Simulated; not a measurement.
LaSi3Ir:

```xyz
5
Lattice="-2.1390 2.1390 4.9150 2.1390 -2.1390 4.9150 2.1390 2.1390 -4.9150" Properties=species:S:1:pos:R:3 pbc="T T T"
Ir    0.0000    0.0000    6.4416
La    0.0000    0.0000    0.0000
Si    0.0000    0.0000    4.0421
Si    2.1390    0.0000    2.5705
Si    0.0000    2.1390    2.5705
```

Base run:

| Quantity | Value |
| --- | --- |
| Program | unnamed code |
| Functional | LDA |
| Potentials or basis | built-in PAW |
| Cutoff | 420 eV |
| Density cutoff | 1680 eV |
| k mesh | 9 × 9 × 9 |
| Occupations | fermi-dirac, width 0.05 eV |
| Spin | no spin polarisation |

Its results: band gap on the k mesh none (metal or under the smearing width); pressure -4.0 GPa; largest force 0.298 eV/Å.

**Question.** The run is repeated on the same cell with these changes: functional from LDA to BLYP. What comes out?

**Answer.** Band gap on the k mesh none (metal or under the smearing width); pressure 9.1 GPa; largest force 0.429 eV/Å.

BLYP binds less tightly than LDA, so the same cell stands under more pressure.

Caveats: the PAW data sets come from PBE, with cores solved anew for the run's functional, which leaves a small shift of forces and pressure; the potentials were made for another functional, which shifts forces and pressure (some runs).

Not every run made on this cell is shown here.

Wall-clock times with 5 atoms in the input: LDA band structure, 11 s; BLYP band structure, 11 s. They ran on 2 threads of Intel Xeon 6975P-C (Granite Rapids). Launch command: `dft run input.yaml --threads 2 --pin off --max-ram 5632MiB --backend cpu --events-out ev --progress --plain --runs-dir out`. This isn't a like-for-like benchmark. The hosts were shared, and the program was a development build.
